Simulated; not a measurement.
## KCl with sulfur replacing Cl: Gradients around a point defect

Defect: sulfur replacing Cl, cell charge -1, 54 atoms; a supercell of KCl (rock salt type, Fm-3m) built from an entry of the Crystallography Open Database (COD), with the ions relaxed around the defect (PBE).

```
K S Cl
1.0
     0.00000    9.43941    9.43941
     9.43941    0.00000    9.43941
     9.43941    9.43941    0.00000
K S Cl
27 1 26
Direct
  0.00093 0.00093 0.00093
  0.00663 0.00663 0.32671
  0.00093 0.00093 0.66389
  0.00663 0.32671 0.00663
  0.00663 0.32671 0.32671
  0.99936 0.33397 0.66667
  0.00093 0.66389 0.00093
  0.99936 0.66667 0.33397
  0.99936 0.66667 0.66667
  0.32671 0.00663 0.00663
  0.32671 0.00663 0.32671
  0.33397 0.99936 0.66667
  0.32671 0.32671 0.00663
  0.33241 0.33241 0.33241
  0.33241 0.33241 0.66944
  0.33397 0.66667 0.99936
  0.33241 0.66944 0.33241
  0.33397 0.66667 0.66667
  0.66389 0.00093 0.00093
  0.66667 0.99936 0.33397
  0.66667 0.99936 0.66667
  0.66667 0.33397 0.99936
  0.66944 0.33241 0.33241
  0.66667 0.33397 0.66667
  0.66667 0.66667 0.99936
  0.66667 0.66667 0.33397
  0.66667 0.66667 0.66667
  0.16667 0.16667 0.16667
  0.16667 0.16667 0.50541
  0.16667 0.16667 0.82792
  0.16667 0.50541 0.16667
  0.16721 0.49982 0.49982
  0.16667 0.50541 0.82792
  0.16667 0.82792 0.16667
  0.16667 0.82792 0.50541
  0.16612 0.83352 0.83352
  0.50541 0.16667 0.16667
  0.49982 0.16721 0.49982
  0.50541 0.16667 0.82792
  0.49982 0.49982 0.16721
  0.49982 0.49982 0.49982
  0.50011 0.50011 0.83322
  0.50541 0.82792 0.16667
  0.50011 0.83322 0.50011
  0.50011 0.83322 0.83322
  0.82792 0.16667 0.16667
  0.82792 0.16667 0.50541
  0.83352 0.16612 0.83352
  0.82792 0.50541 0.16667
  0.83322 0.50011 0.50011
  0.83322 0.50011 0.83322
  0.83352 0.83352 0.16612
  0.83322 0.83322 0.50011
  0.83352 0.83352 0.83352
```

Atoms are numbered from 1 in the order listed; like atoms form one site, named after its first atom.

The defect sits at fractional position (0.1667, 0.1667, 0.1667).

All values are calculated (DFT, PBE, plane waves and PAW, scalar-relativistic, 420 eV cutoff, Γ-centred 2×2×2 k-points, Fermi–Dirac smearing 0.01 eV, cell charge -1), not measured.

C_Q = eQV_zz/h, which is 24.18 MHz for Q = 1 b and V_zz = 10²¹ V/m²; η = (V_xx − V_yy)/V_zz.

Moments used: Q(33S) = -69.40 mb; Q(39K) = 60.30 mb; Q(35Cl) = -81.12 mb.

Task: List the sites by distance from the defect with their parameters.

Result: The run is not spin-polarised.

| site | atoms alike | distance (Å) | V_zz (10²¹ V/m²) | η | C_Q (MHz) |
| --- | --- | --- | --- | --- | --- |
| S | 1 | 0.00 | 0.00 | – | 0 |
| K2 | 6 | 3.02 | -1.86 | 0.00 | -2.71 |
| Cl29 | 12 | 4.52 | -0.54 | 0.51 | 1.07 |
| K1 | 8 | 5.42 | 0.10 | 0.00 | 0.152 |
| Cl42 | 6 | 6.30 | -0.092 | 0.00 | 0.180 |
| K6 | 12 | 7.04 | 0.27 | 0.47 | 0.387 |
| Cl32 | 8 | 7.71 | 0.13 | 0.00 | -0.247 |
| K27 | 1 | 9.44 | 0.00 | – | 0 |

In the pure host every site is cubic and has no gradient, so all of these come from the defect and its images.

The impurity has 6 K at 3.02 Å.

The defect repeats with the cell of 54 atoms, so it feels its images. K6, Cl32 and K27 lie about as near to a second image as to the first, so V_zz and η there (zeros too) aren't those beside a lone defect. The relaxation keeps the site symmetry m-3m of the start, so the impurity can't leave its site; a start off the site could end lower. A uniform background compensates the cell's charge.

A run of the calculation behind this (54 atoms in its input) took 87 s (wall time) on 4 threads of Arm Neoverse V2, with a peak memory of 6.3 GiB. The command was `dft run input.yaml --threads 4 --pin off --max-ram 8192MiB --backend cpu --events-out ev --progress --plain --runs-dir out`. The machine was shared, and the program was a development build.
